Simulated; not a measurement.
A sound run on CoPtO2 (R-3m), no spin polarisation (DFT, PBE, PAW with the program's default frozen-core files, scalar-relativistic):

```yaml
crystal:
  lattice:
    - [1.4122699173, 0.8153744169, 5.9393891094]
    - [-1.4122699173, 0.8153744169, 5.9393891094]
    - [0.0, -1.6307488338, 5.9393891094]
  atoms:
    - { symbol: Co, position: [0.5, 0.5, 0.5] }
    - { symbol: Pt, position: [0.0, 0.0, 0.0] }
    - { symbol: O, position: [0.88775597, 0.88775597, 0.88775597] }
    - { symbol: O, position: [0.11224403, 0.11224403, 0.11224403] }
kpoints:
  mp_grid: { grid: [12, 12, 12] }
scf:
  occupations: { method: fermi_dirac, width: 0.05 }
  lower_state_search: "off"
hamiltonian:
  xc: pbe
  pseudopotentials: { kind: paw }
output:
  forces: true
  stress: true
  eigenvalues: true
  write_density: true
  write_potential: true
  elf: true
  volumetric_format: npy
```

It converged in 7 iterations. The run has no spin polarisation. Pressure 6.32 GPa.

The input is then changed, output keys apart:

```diff
-  mp_grid: { grid: [12, 12, 12] }
+  mp_grid: { grid: [10, 10, 10] }
-  pseudopotentials: { kind: paw }
+  pseudopotentials: { kind: paw, source: dft }
```

What happens?

Self-consistency was reached. Free energy -18811.6242 eV against -18782.4051 eV (not comparable, since the functional, the files or the filling changed), cell moment 0.00 μB, pressure 6.19 GPa. These settings were drawn wide on purpose, so the numbers show their effect and aren't offered as converged values.
```
basis.fft_grid_basis auto: the FFT boxes are laid along the combinations [[1, 0, -1], [0, 1, -1], [0, 0, 1]] of the cell's own vectors, 2.825, 2.825 and 6.159 Å long. The dense box has 32×32×72 points. Along the cell's own vectors, as sized, it would have 72×72×72, 5.06 times as many. Of the 12 symmetry operations that the crystal satisfies within crystal.symmetry.tolerance (time reversal apart; o …
Engine: dft
Pseudopotentials: kind: paw
Pseudopotential: Co, paw, valence charge 17, recommended cutoff 900 eV (normal), Co.paw
Pseudopotential: Pt, paw, valence charge 18, recommended cutoff 570 eV (normal), Pt.paw
Pseudopotential: O, paw, valence charge 6, recommended cutoff 930 eV (normal), O.paw
Functional definition: PBE
  parameter kappa = 0.804
  parameter beta = 0.06672455060314922
  exchange = pbe_x(kappa = kappa, mu = beta*pi^2/3)
  correlation = pbe_c(beta = beta)
Crystal: 4 atoms, lattice volume = 41.036 Å³
Basis set: ecut = 930 eV, 2579 PW (Γ), FFT grids on a1−a3, a2−a3, a3, exchange–correlation on 64×64×144 points (8 copies of the dense FFT grid, shifted against one another)
Bands: 29, of which v1, the nominal top of the filled ones, is band 24 counted from 1 (23 counted from 0)
Symmetry: 12 space group operations
[...]
  atom   1  Co     0.00000000     0.00000000     0.00000000
  atom   2  Pt    -0.00000000     0.00000000     0.00000000
  atom   3  O      0.00000000     0.00000000     0.02329618
  atom   4  O      0.00000000    -0.00000000    -0.02329618
  max |Σ_I F_I| component: 6.57e-31 eV/Å
--- Stress (GPa, compression-positive) ---
        5.981679       0.000000       0.000000
        0.000000       5.981679       0.000000
        0.000000       0.000000       6.618373
  P = ⅓ Tr σ = 6.1939 GPa (61.939 kbar)
--- Band table (eV; the first three rows and the last of 116) ---
  k-point 0: bands = ["-82.0323", "-78.9839", "-42.2710", "-42.2710", "-42.2457", "-36.5405", "-35.8559", "-35.8559", "-4.9265", "-2.9999", "7.0200", "9.6486", "10.1631", "10.1631", "12.1139", "13.3720", "13.3720", "13.5192", "13.5192", "14.7794", "14.7794", "15.1155", "15.1155", "15.1937", "18.6037", "18.6037", "19.4957", "22.2242", "25.7028"]
  k-point 1: bands = ["-82.0307", "-78.9832", "-42.2784", "-42.2727", "-42.2446", "-36.5372", "-35.8839", "-35.8628", "-4.8100", "-2.9909", "7.1694", "9.8375", "9.9317", "10.2183", "12.3764", "12.7743", "13.0448", "13.3964", "13.7828", "14.6365", "14.8264", "15.0786", "15.2635", "15.3091", "18.3797", "18.5118", "19.6549", "22.8185", "25.9812"]
  k-point 2: bands = ["-82.0266", "-78.9813", "-42.2978", "-42.2773", "-42.2416", "-36.5284", "-35.9566", "-35.8810", "-4.4882", "-2.9725", "7.5571", "9.2982", "10.3638", "10.4915", "11.7236", "12.4821", "12.5797", "13.2479", "14.1711", "14.4582", "14.8232", "15.0940", "15.4768", "15.6918", "17.9612", "18.2994", "19.9397", "24.1676", "26.7231"]
  k-point 115: bands = ["-82.0323", "-78.9839", "-42.2710", "-42.2710", "-42.2457", "-36.5406", "-35.8559", "-35.8559", "-4.6827", "-3.3863", "8.6487", "9.3435", "10.0874", "10.3014", "10.3014", "12.6967", "12.6967", "13.5278", "13.5278", "14.8599", "14.8599", "15.8403", "15.9693", "15.9693", "18.1753", "18.1753", "20.7078", "21.2168", "25.4197"]
```

Of two timed runs behind this (inputs of 4 atoms), the shorter took 5.2 s of wall time and the longer 10 s, on 2 threads of Intel Xeon Platinum 8488C (Sapphire Rapids). Launch command: `dft run input.yaml --threads 2 --pin off --max-ram 6144MiB --backend cpu --events-out ev --progress --plain --runs-dir out`. The hosts were shared with other jobs. The program was a development build.
